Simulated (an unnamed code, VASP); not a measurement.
K in VASP and in the unnamed code

The input INCAR:

```
  PREC = Accurate
  ENCUT = 600
  EDIFF = 1E-6
  ISMEAR = -1
  SIGMA = 0.05
  LREAL = F
  LASPH = T
  NELM = 80
  ALGO = Normal
  ISIF = 3
  LWAVE = F
  LCHARG = F
  GGA = B5
  ALDAX = 1.0
  AGGAX = 1.0
  AGGAC = 1.0
  ALDAC = 0.0
  IVDW = 12
  VDW_S6 = 1.0
  VDW_S8 = 2.6996
  VDW_A1 = 0.4298
  VDW_A2 = 4.2359
  IBRION = 2
  NSW = 80
  EDIFFG = -0.01
```

The input KPOINTS:

```
regular mesh
0
Gamma
  7 7 7
```

POSCAR

```
K
1.0
    4.3104390000      0.0000000000      0.0000000000
    0.0000000000      4.3104390000      0.0000000000
    0.0000000000      0.0000000000      4.3104390000
K
1
Direct
    0.0000000000      0.0000000000      0.0000000000
```

Input for the unnamed code:

```yaml
crystal:
  lattice:
    - [4.310439, 0.0, 0.0]
    - [0.0, 4.310439, 0.0]
    - [0.0, 0.0, 4.310439]
  atoms:
    - { symbol: K, position: [0.0, 0.0, 0.0] }
kpoints:
  mp_grid:
    grid: [7, 7, 7]
hamiltonian:
  xc: blyp
  dispersion: d3bj
scf:
  occupations:
    method: fermi_dirac
    width: 0.05
relax:
  cell: {}
```

This isn't the form of K at room conditions, which is bcc.

Alike in both runs: task relaxation of cell and atoms; functional BLYP; dispersion D3(BJ); k mesh 7 × 7 × 7; occupations fermi-dirac, width 0.05 eV; no spin polarisation.

|  | VASP | unnamed code |
| --- | --- | --- |
| version | VASP 6.6.1 | unnamed code |
| potentials or method | VASP PAW PBE potentials, release 64 (K_sv) | plane waves, PAW |
| plane-wave cutoff (eV) | 600 | 420 |
| valence electrons in the cell | 9 | 9 |

```csv
,VASP,unnamed code,unnamed code less VASP
relaxed volume (Å³/atom),67.49,67.86,+0.375
relaxed cell length with the largest relative difference (Å),4.071,4.079,+0.0075
energy change over the relaxation (meV/atom),-19,-19,-0.2
```

Caveats: the volume moved by over 15 % (VASP); the PAW data sets were made with another functional, which shifts forces and pressure a little (VASP); pairwise dispersion overbinds metals, which lowers pressure and volume.
